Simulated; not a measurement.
SnAu: experiment and calculation

**Experimental background.**

From “Electronic structure of Au-Sn compounds grown on Au(111)”, 2019, arxiv:1911.10002, for a bulk crystal of SnAu: lattice constant a 4.322 Å; lattice constant c 5.523 Å.

How close the calculation comes is told below.

These are results of DFT PBEsol, scalar-relativistic, plane waves, PAW, not measurements.

Settings: cutoff 420 eV, Γ-centred mesh 12×12×8 on the computed 4-atom cell, Gaussian smearing of 0.10 eV; no spin polarisation.

Relaxed structure, symmetry kept:

```
CELL_PARAMETERS angstrom
4.33512 0.00000 0.00000
-2.16756 3.75433 0.00000
0.00000 0.00000 5.55287
ATOMIC_POSITIONS crystal
Sn 0.33333 0.66667 0.25000
Sn 0.66667 0.33333 0.75000
Au 0.00000 0.00000 0.00000
Au 0.00000 0.00000 0.50000
```

- Space group: P6_3/mmc (No. 194)
- Volume per atom: 22.59 Å³
- Formation energy from the elements' standard states (uncorrected): -0.195 eV/atom
- Kohn–Sham band gap: none (metal)
- Density of states at the Fermi level: 1.35 states/eV per cell
- Löwdin character within 0.5 eV of the Fermi level: Sn 5p 61 %, Sn 5s 14 %, Au 5d 14 %, unprojected 6 %
- Bulk modulus: 88 GPa
- Its pressure derivative: 5.2
- Bader charges (e): Sn (2 in the cell) 0.68, Au (2 in the cell) -0.68

Spin-orbit coupling is left out, which matters for the bands of heavy elements.

A measured lattice constant a of SnAu is 4.322 Å (quoted in the paper above); the calculated 4.335 Å misses it by +0.3 %. Against the measured lattice constant c of SnAu, 5.523 Å (quoted in the paper above), the calculated 5.553 Å is off by +0.5 %. The calculation is for 0 K without zero-point motion.

Timing: 11 of the runs behind this took 0.79 to 73 s of wall time each (median 24 s), on 1 to 4 threads of various AMD EPYC and Intel Xeon processors (where recorded). For example: PBEsol fixed-volume relaxation (7 runs), 21 to 73 s each on one thread; PBEsol cell relaxation, 25 s on one thread; PBEsol single point, 46 s on one thread. This isn't a like-for-like benchmark. Some hosts were shared, so the times are rough. The program was a development build.
